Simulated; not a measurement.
The cell is the one relaxed in the Materials Project (mp-20628), not relaxed further here; entries there can be hypothetical.

An input for NaIn and the output that it gave: DFT, r2SCAN, all-electron PAW with datasets made for the crystal, scalar-relativistic.

Command: `dft run input.yaml --threads 1 --pin off --max-ram 4096MiB --backend cpu --events-out ev --progress --plain --runs-dir out` The run took 43 s on 1 thread of Arm Neoverse V1 (shared host).

```yaml
crystal:
  lattice:
    - [0.0, 3.6579635171, 3.6579635171]
    - [3.6579635171, 0.0, 3.6579635171]
    - [3.6579635171, 3.6579635171, 0.0]
  atoms:
    - { symbol: Na, position: [0.0, 0.0, 0.0] }
    - { symbol: Na, position: [0.25, 0.25, 0.25] }
    - { symbol: In, position: [0.5, 0.5, 0.5] }
    - { symbol: In, position: [0.75, 0.75, 0.75] }
kpoints:
  mp_grid: { grid: [9, 9, 9] }
  band_path:
    path:
      - [0.0, 0.0, 0.0]
      - [0.5, 0.0, 0.5]
      - [0.625, 0.25, 0.625]
      - [0.375, 0.375, 0.75]
      - [0.0, 0.0, 0.0]
      - [0.5, 0.5, 0.5]
      - [0.5, 0.25, 0.75]
      - [0.5, 0.0, 0.5]
    npoints: 8
scf:
  occupations: { method: fermi_dirac, width: 0.05 }
hamiltonian:
  xc: r2scan
  pseudopotentials: { kind: all_electron, datasets: crystal }
output:
  forces: true
  stress: true
  eigenvalues: true
  efg: { contact_densities: true }
```

Output:

```
hamiltonian.pseudopotentials.datasets: crystal makes datasets for this crystal and solves the spheres of its atoms anew in each pass: cutoff 240.0 eV, the density's 1680.0 eV; for an error of 0.50 meV an atom under PBE, 2.0 meV for the cell; an energy difference from a run of another recipe may be off by several times the error for the cell, under r2SCAN by more, where some 0.1 meV an atom stays at smaller errors; Na in spheres of 1.376 Å, 9 of its electrons in bands; In in spheres of 1.376 Å, 13 of its electrons in bands
In: output.efg is read without spin–orbit coupling, which moves field gradients at and beside such atoms by some per cent and up to a factor of two; PAW files take it under magnetization.noncollinear and magnetization.spin_orbit
Engine: dft
Pseudopotentials: kind: all_electron
Pseudopotential: Na, paw, valence charge 9, recommended cutoff 240 eV (normal), Koelling and Harmon's equation, gaussian nucleus
Pseudopotential: In, paw, valence charge 13, recommended cutoff 240 eV (normal), Koelling and Harmon's equation, gaussian nucleus
Functional definition: r2SCAN
  parameter k0 = 0.174
  parameter k1 = 0.065
  parameter a1 = 4.9479
  exchange = r2scan_x(k0 = k0, k1 = k1, a1 = a1)
  correlation = r2scan_c
Crystal: 4 atoms, lattice volume = 97.892 Å³
Basis set: ecut = 240 eV, 869 PW (Γ), exchange–correlation on 108×108×108 points (27 copies of the dense FFT grid, shifted against one another)
Bands: 27, of which v1, the nominal top of the filled ones, is band 22 counted from 1 (21 counted from 0)
Symmetry: 48 space group operations
Space group: Fd-3m (ITA 227), of the structure as read, at distance tolerance 4.6e-5 Å
k-points: 35 of 729
Non-local potential: Na, projectors of the file, l = 0: 2, l = 1: 2
Non-local potential: In, projectors of the file, l = 0: 1, l = 1: 1, l = 2: 2
PAW form: soft (Blöchl's): semilocal exchange-correlation on the pseudo side does not see the compensation charge
PAW one-centre angular grid: Na, 302 points (default); XC on its mesh's 2019 points in the sphere
PAW one-centre angular grid: In, 590 points (default); XC on its mesh's 1869 points in the sphere
Initial density: superposition of atomic densities (neutral atoms: chi_scale 0, normalization atom)
Initial wavefunctions: pseudopotential atomic-orbital guess
Functional: x = r2scan, c = r2scan; τ floored in thin density (d = 2e-4 eV/Å³)
iter 1 solved again at ethr=1.11e-3 eV; its pass at ethr=1.00e-1 eV (dr2=4.90e-1 eV) is discarded
SCF iter   1: F=—  HF=-328982.190149 eV  |F-HF|=—  |Δ(HF+E_count)|=         —  Δρ=1.72e-2  dr2=4.74e-1  dr2_τ=1.35e-3  ethr=1.11e-3  ⟨swp⟩=4.0  Hψ=4677  notcnv=0
preconditioner: auto → Kerker (q_TF=auto, 2.388 Å⁻¹)  [metal: Δε(μ)=0.004 eV  Ē_g=14.942 eV  σ=0.050 eV  W_gap=0.02  n_scr=14 (ndim 8)  ℏωp=19.9 eV  f_vac=0.000  D(μ)=0.46/eV (n_scr^D=0)]
SCF iter   2: F=—  HF=-328982.260565 eV  |F-HF|=—  |Δ(HF+E_count)|=   7.04e-2  Δρ=1.29e-2  dr2=3.01e-1  dr2_τ=9.02e-6  ethr=1.08e-3  ⟨swp⟩=2.4  Hψ=1905  notcnv=0  defer=2
SCF iter   3: F=—  HF=-328982.290944 eV  |F-HF|=—  |Δ(HF+E_count)|=   3.04e-2  Δρ=5.15e-3  dr2=6.01e-2  dr2_τ=1.02e-5  ethr=6.83e-4  ⟨swp⟩=3.1  Hψ=2066  notcnv=0  defer=1
SCF iter   4: F=—  HF=-328982.302938 eV  |F-HF|=—  |Δ(HF+E_count)|=   1.20e-2  Δρ=2.41e-3  dr2=1.43e-2  dr2_τ=6.46e-6  ethr=1.37e-4  ⟨swp⟩=3.3  Hψ=2083  notcnv=0  defer=3
iter 5 solved again at ethr=3.00e-6 eV; its pass at ethr=3.24e-5 eV (dr2=1.32e-3 eV) is discarded
SCF iter   5: F=—  HF=-328982.311331 eV  |F-HF|=—  |Δ(HF+E_count)|=   8.39e-3  Δρ=1.08e-3  dr2=1.28e-3  dr2_τ=6.67e-6  ethr=3.00e-6  ⟨swp⟩=3.0  Hψ=4413  notcnv=0  defer=3
SCF iter   6: F=—  HF=-328982.311389 eV  |F-HF|=—  |Δ(HF+E_count)|=   5.83e-5  Δρ=2.71e-4  dr2=1.89e-4  dr2_τ=4.96e-8  ethr=2.90e-6  ⟨swp⟩=3.1  Hψ=2495  notcnv=0  defer=3
SCF iter   7: F=—  HF=-328982.311555 eV  |F-HF|=—  |Δ(HF+E_count)|=   1.66e-4  Δρ=1.33e-4  dr2=3.05e-5  dr2_τ=4.62e-8  ethr=4.30e-7  ⟨swp⟩=3.1  Hψ=1892  notcnv=0  defer=3
SCF iter   8: F=—  HF=-328982.311579 eV  |F-HF|=—  |Δ(HF+E_count)|=   2.37e-5  Δρ=6.19e-5  dr2=8.65e-6  dr2_τ=2.82e-9  ethr=6.93e-8  ⟨swp⟩=3.1  Hψ=2241  notcnv=0  defer=3
SCF iter   9: F=—  HF=-328982.311578 eV  |F-HF|=—  |Δ(HF+E_count)|=   1.29e-6  Δρ=1.79e-5  dr2=7.86e-7  dr2_τ=1.81e-9  ethr=1.97e-8  ⟨swp⟩=3.1  Hψ=2171  notcnv=0  defer=2
SCF iter  10: F=—  HF=-328982.311577 eV  |F-HF|=—  |Δ(HF+E_count)|=   3.35e-7  Δρ=7.99e-6  dr2=1.07e-7  dr2_τ=1.16e-10  ethr=1.79e-9  ⟨swp⟩=3.1  Hψ=1895  notcnv=0  defer=2
SCF iter  11: F=-328982.311577 eV  HF=-328982.311577 eV  |F-HF|=1.22e-9  |Δ(HF+E_count)|=   4.97e-8  Δρ=3.12e-6  dr2=1.51e-8  dr2_τ=1.29e-11  ethr=2.43e-10  ⟨swp⟩=3.1  Hψ=2085  notcnv=0  defer=2
SCF 1 converged in 11 iterations: F = -328982.311577 eV  dr2 = 1.51e-8
  Residual-converged pass: ⟨swp⟩=3.2  Hψ=2008  notcnv=0  max |occ|·‖R‖ = 6.4e-6 eV (tolerance 6.7e-6 eV)  dr2=1.27e-8  dr2_τ=1.46e-11  dr2_onsite=3.22e-8  max |Δocc| = 1.6e-10
  greatest PAW one-centre occupation: 0.996 electrons in one spin orbital (limit 2), on the Na atom at site 1 (counted from 0), in its partial waves of l = 0
NSCF: frozen V_eff on 57 k-points
SCF converged after 11 iterations
Free energy (F): -328982.311577 eV
Harris-Foulkes:  -328982.311577 eV  (|F-HF|=1.22e-9)
Internal energy: -328982.307559 eV  (E = F + TS)
E sigma→0 (E₀):  -328982.309568 eV
Entropy (-TS):   -0.004019 eV (-1.005 meV/atom)
Past the cutoff: the bands carry plane waves up to 2.50 times it, of which those up to 1.5 times it add -0.001064 eV an atom, each by itself; the spheres take 0.001018 eV an atom off the energy for waves past 2.50 times it
Past the cutoffs: a stress includes 0.0018 GPa for waves and charges beyond them, in addition to the slope of what the spheres take
In the spheres:  the bands' charges fall short by 1.7e-6 e at most (sound up to 1e-3)
Fermi energy:    9.279303 eV
--- Per-component energies (eV) ---
  The terms above E_closure are by the made datasets' own strengths, without shells solved beside the bands.
--- Forces (eV/Å), atoms counted from 1 ---
  atom   1  Na     0.00000000     0.00000000    -0.00000000
  atom   2  Na     0.00000000     0.00000000    -0.00000000
  atom   3  In     0.00000000     0.00000000    -0.00000000
  atom   4  In    -0.00000000    -0.00000000    -0.00000000
  max |Σ_I F_I| component: 3.01e-17 eV/Å
--- Stress (GPa, compression-positive) ---
        0.122068      -0.000000      -0.000000
       -0.000000       0.122068      -0.000000
       -0.000000      -0.000000       0.122068
  P = ⅓ Tr σ = 0.1221 GPa (1.221 kbar)
--- PAW observables at the nuclei: V_zz in 10²¹ V/m², potentials from the cell's mean, atoms counted from 1 ---
  atom   1  Na V_zz =    -0.000000   η = 0.0000   by run symmetry: forbidden
            electrostatic potential = -979.365135 V   contact ρ = 5895.399397 e/Å³
  atom   2  Na V_zz =    +0.000000   η = 0.0000   by run symmetry: forbidden
            electrostatic potential = -979.365135 V   contact ρ = 5895.399397 e/Å³
  atom   3  In V_zz =    +0.000000   η = 0.0000   by run symmetry: forbidden
            electrostatic potential = -7936.209460 V   contact ρ = 1131095.473799 e/Å³
  atom   4  In V_zz =    -0.000000   η = 0.0000   by run symmetry: forbidden
            electrostatic potential = -7936.209460 V   contact ρ = 1131095.473799 e/Å³
--- Band table (eV; the first three rows and the last of 35) ---
  k-point 0: bands = ["-46.5680", "-46.5578", "-17.0097", "-17.0097", "-17.0097", "-16.9671", "-16.9671", "-16.9671", "-6.0997", "-6.0997", "-6.0997", "-6.0751", "-6.0751", "-5.8490", "-5.8490", "-5.8490", "-5.8205", "-5.8205", "0.6315", "8.8406", "9.7268", "9.7268", "9.7268", "10.6442", "10.6442"]
  k-point 1: bands = ["-46.5678", "-46.5580", "-17.0104", "-17.0104", "-17.0098", "-16.9672", "-16.9664", "-16.9664", "-6.1092", "-6.1092", "-6.0985", "-6.0626", "-6.0626", "-5.8563", "-5.8563", "-5.8510", "-5.8147", "-5.8147", "0.7363", "7.8332", "9.4276", "9.4276", "9.6600", "10.9943", "10.9943"]
  k-point 2: bands = ["-46.5672", "-46.5587", "-17.0122", "-17.0122", "-17.0102", "-16.9674", "-16.9647", "-16.9647", "-6.1202", "-6.1202", "-6.0954", "-6.0449", "-6.0449", "-5.8674", "-5.8674", "-5.8562", "-5.8066", "-5.8066", "1.0438", "6.4013", "9.0084", "9.0084", "9.3657", "11.3983", "11.3983"]
  k-point 34: bands = ["-46.5636", "-46.5622", "-17.0217", "-17.0203", "-16.9930", "-16.9850", "-16.9574", "-16.9563", "-6.1567", "-6.1518", "-6.0292", "-5.9916", "-5.9731", "-5.9351", "-5.9339", "-5.8999", "-5.7738", "-5.7698", "2.9997", "3.7507", "6.3915", "6.8613", "11.3814", "11.4613", "12.0111"]
```
